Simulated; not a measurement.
# CrBr2: the effect of functional

CrBr2:

```
Br Cr
1.0
     3.74467   -1.83106    0.00000
     3.74467    1.83106    0.00000
    -0.72685    0.00000    6.46595
Br Cr
2 1
Direct
  0.35423 0.35423 0.76677
  0.64577 0.64577 0.23323
  0.00000 0.00000 0.00000
```

The cell is a database's computed one.

Alike in all runs:

| Item | Value |
| --- | --- |
| Program | unnamed code |
| Task | band structure |
| Potentials or basis | all-electron LAPW, scalar-relativistic |
| Cutoff | 250 eV (chosen from the basis error) |
| Basis error allowed | 0.002 eV/atom |
| k mesh | 8 × 8 × 4 |
| Occupations | fermi-dirac, width 0.05 eV |
| Spin | collinear spin, ferromagnetic start |
| Starting moments | [0.0, 0.0, 3.0] μB |

```csv
functional,gap on the mesh (eV),pressure (GPa),largest force (eV/Å)
PBEsol,0.43,-2.4,0.40
LDA,?,?,?
r2SCAN,1.12,-0.7,0.10
```

Question: What does the run with functional LDA give?

Answer: gap on the mesh 0.28 eV; pressure -4.2 GPa; largest force 0.58 eV/Å.

Caveats: this functional lacks dispersion, which binds the layers, so the pressure and a relaxed spacing across them are unreliable (some runs).

A k mesh can miss the band edges.

Wall time of the runs with 3 atoms in the input: LDA band structure, 17 s; PBEsol band structure, 18 s; r2SCAN band structure, 24 s. They ran on 4 threads of Intel Xeon 6975P-C (Granite Rapids). The times give a sense of scale, and aren't a controlled comparison. The hosts were shared, so the times are rough. The program was a development build.
